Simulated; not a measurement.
## Property card for TaS$_{2}$

All numbers below come from DFT PBE+D3(BJ), scalar-relativistic, plane waves, PAW.

Plane waves to 420 eV, a k mesh through Γ of 12×12×12 on the computed 6-atom cell and Gaussian smearing (0.10 eV); no spin polarisation.

The structure is relaxed at this level of theory with its symmetry kept. This form isn't the usual stable structure of the compound.

It takes space group R3m (No. 160, trigonal). The conventional cell has a = 3.316 Å, b = 3.316 Å, c = 34.900 Å, α = 90.00°, β = 90.00°, γ = 120.00°. Ta (site symmetry 3m) has 6 S at 2.46 Å as nearest neighbours. Around Ta (site symmetry 3m) lie 6 S at 2.47 Å. S (site symmetry 3m) has 3 Ta at 2.46 Å as nearest neighbours. Around S (site symmetry 3m) lie 3 Ta at 2.47 Å. S (site symmetry 3m) is surrounded by 3 Ta at 2.46 Å. S (site symmetry 3m) has 3 Ta at 2.47 Å as nearest neighbours.

- Volume per atom: 18.47 Å³
- Kohn–Sham band gap: none (metal)
- Density of states at the Fermi level: 3.06 states/eV per cell
- Löwdin character within 0.5 eV of the Fermi level: Ta 5d 69 %, S 3p 25 %
- Bader charges (e): Ta (1 in the cell) 1.83, Ta (1 in the cell) 1.73, S (1 in the cell) -0.89, S (1 in the cell) -0.89, S (1 in the cell) -0.89, S (1 in the cell) -0.89

Spin-orbit coupling is left out, which matters for the bands of heavy elements.

A ferromagnetic start lost its moments in a first run, so spin was left out; other magnetic orders weren't tried.

Cost: 1 run of about 6.1 core-minutes, on Arm Neoverse V1 (shared hosts).